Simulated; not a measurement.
Method: DFT PBE, scalar-relativistic, plane waves, PAW. All cells share a 420 eV cutoff and Γ-centred k meshes spaced at most about 0.3 Å⁻¹ (about 0.25 or finer for metals, 2π included). No spin polarisation.

Temperature and zero-point effects are left out.

Compare these two cells of LaHg, each relaxed at this level.

A.

```
La Hg
1.0
     3.91467    0.00000    0.00000
     0.00000    3.91467    0.00000
     0.00000    0.00000    3.91467
La Hg
1 1
Direct
  0.50000 0.50000 0.50000
  0.00000 0.00000 0.00000
```

B.

```
La Hg
1.0
     0.00000    3.25857    3.25857
     3.25857    0.00000    3.25857
     3.25857    3.25857    0.00000
La Hg
1 1
Cartesian
  0.0000 0.0000 0.0000
  3.2586 3.2586 3.2586
```

Question: Which is lower in energy, and by how much?

Answer: A is lower, by 254 meV/atom. A has the caesium chloride type, space group Pm-3m (No. 221), 30.0 Å³/atom and no gap on its mesh; B has the rock salt type, space group Fm-3m (No. 225), 34.6 Å³/atom and no gap. Counting all near atoms (those within 1.25 times the shortest distance at each site; a plus sign parts nearer from farther groups), A has La 8+6, Hg 8+6 and B has La 6, Hg 6. The denser one is the lower, and pressure would at first widen the difference. In A, La is surrounded by 8 Hg at 3.39 Å and 6 La at 3.91 Å; Hg has 8 La at 3.39 Å and 6 Hg at 3.91 Å. In B, La is surrounded by 6 Hg at 3.26 Å; around Hg lie 6 La at 3.26 Å. Origin: A, reached from a Materials Project cell; B, invented.

These runs have no spin–orbit coupling, which can matter for Hg. Cells relaxed within their symmetry can be saddle points.
